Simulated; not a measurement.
This script for a calculation of the elastic constants of CdSe, space group Fm-3m with the DFT code, driven from Python holds a mistake.

The script, `cdse.py`:
```python
"""Stiffness tensor and moduli of CdSe."""

from dataclasses import replace
import logging
import sys

import dft as az
from ase import Atoms
import numpy as np

logging.basicConfig(stream=sys.stdout, format="%(name)s: %(message)s")
logger = logging.getLogger("run")
logger.setLevel(logging.INFO)


def main() -> None:
    atoms = Atoms(
        ["Cd", "Se"],
        scaled_positions=[
            [0.0, 0.0, 0.0],
            [0.5, 0.5, 0.5],
        ],
        cell=[
            [0.0, 2.873958, 2.873958],
            [2.873958, 0.0, 2.873958],
            [2.873958, 2.873958, 0.0],
        ],
        pbc=True,
    )
    xtal = az.Crystal.from_ase(atoms)

    calculation = xtal.calculation()
    calculation = calculation.functional("lda")
    calculation = calculation.basis(510).occupations("Fixed")
    calculation = calculation.kpoints(8, 8, 8)
    # relax, then strain
    rest = calculation.relax(cell=True).run(threads=1).lattice
    relaxed = az.Crystal(lattice=az.Lattice.of(rest.cell_ang))
    for site in rest.sites:
        relaxed = relaxed.atom(site.symbol, site.position_frac)
    calculation = replace(calculation, crystal=relaxed)
    logger.info("relaxed volume {:.3f} A^3".format(abs(np.linalg.det(rest.cell_ang))))
    res = calculation.elastic("clamped_ion").run(threads=1)
    elastic = res.elastic

    logger.info("C_ij (GPa), Voigt order xx yy zz yz xz xy")
    for row in elastic.c_gpa:
        print(" ".join(f"{value:8.1f}" for value in row))
    print("smallest eigenvalue of C:", round(elastic.stability.min_eigenvalue_gpa, 1), "GPa; tensor positive definite:", elastic.stability.min_eigenvalue_gpa > 0)
    # averaged moduli need a positive definite tensor
    if elastic.stability.min_eigenvalue_gpa > 0:
        m = elastic.moduli
        anisotropy = 5 * m.g_voigt_gpa / m.g_reuss_gpa + m.k_voigt_gpa / m.k_reuss_gpa - 6
        logger.info(f"Voigt K {m.k_voigt_gpa:.1f} G {m.g_voigt_gpa:.1f}; Reuss K {m.k_reuss_gpa:.1f} G {m.g_reuss_gpa:.1f}; universal anisotropy index {anisotropy:.3f}")


if __name__ == "__main__":
    main()
```

Running `python cdse.py` prints:
```text
RunWarning: iter 1: σ=0 fill of 18 bands saw a band overlap (occupied 9.7354 eV > unoccupied 9.0442 eV) — on an unconverged iterate often a transient of an unconverged empty band; one that stands at the close is told there (band_overlap_at_count); if the run fails to converge, the spectrum is likely genuinely metallic [...]
RunWarning: the bands overlap at the fill by count (18 filled at each k-point of a channel): the highest filled level, 11.388222 eV at k-index 10, stands 0.6999 eV over the lowest empty one, 10.688350 eV at k-index 20, so that a fill of the lowest levels lies lower and no gap is reported. A metal, or a carrier in a [...]
run: relaxed volume 43.092 A^3
run: C_ij (GPa), Voigt order xx yy zz yz xz xy
   141.9     47.4     47.4     -0.0      0.0     -0.0
    47.4    141.9     47.4     -0.0      0.0     -0.0
    47.4     47.4    141.9     -0.0      0.0     -0.0
     0.0      0.0      0.0     31.5      0.0      0.0
    -0.0     -0.0      0.0     -0.0     31.5      0.0
     0.0     -0.0      0.0     -0.0     -0.0     31.5
smallest eigenvalue of C: 31.5 GPa; tensor positive definite: True
run: Voigt K 78.9 G 37.8; Reuss K 78.9 G 36.3; universal anisotropy index 0.201
```
(Warnings from the package without file and line, shortened, repeats left out.)

The script ran to its end, but the result can't be trusted. Why?

The fault: fixed occupations, though the bands overlap at this level of theory. The change:

```diff
--- before
+++ after
@@ -33,3 +33,3 @@
     calculation = calculation.functional("lda")
-    calculation = calculation.basis(510).occupations("Fixed")
+    calculation = calculation.basis(510).occupations("fermi_dirac", width=0.1)
     calculation = calculation.kpoints(8, 8, 8)
```

With that change:

```console
$ python cdse.py
run: relaxed volume 43.087 A^3
run: C_ij (GPa), Voigt order xx yy zz yz xz xy
   136.0     49.0     49.0     -0.0     -0.0      0.0
    49.0    136.0     49.0     -0.0     -0.0     -0.0
    49.0     49.0    136.0     -0.0     -0.0      0.0
     0.0     -0.0      0.0     28.2      0.0     -0.0
    -0.0      0.0      0.0     -0.0     28.2     -0.0
    -0.0     -0.0     -0.0     -0.0      0.0     28.2
smallest eigenvalue of C: 28.2 GPa; tensor positive definite: True
run: Voigt K 78.0 G 34.3; Reuss K 78.0 G 32.8; universal anisotropy index 0.231
```

For a metal this k-point mesh is coarse: on a finer one energies can move by several to tens of meV an atom and pressures by half a GPa or more, differences at one mesh by less. A positive definite tensor excludes instabilities under uniform strain alone; phonons elsewhere in the zone can still be imaginary. This is a high-temperature or high-pressure form, not the ambient phase. The structure comes from a database of computed cells and needn't be a stable or known phase. The constants belong to the cell that was strained; where it wasn't relaxed first it may be under stress. Timing: 47 s on 1 thread of Arm Neoverse V1, with other jobs on the host, peak memory 0.5 GiB.

(A comment or docstring line of the script was reworded after the run, the code is as it ran.)
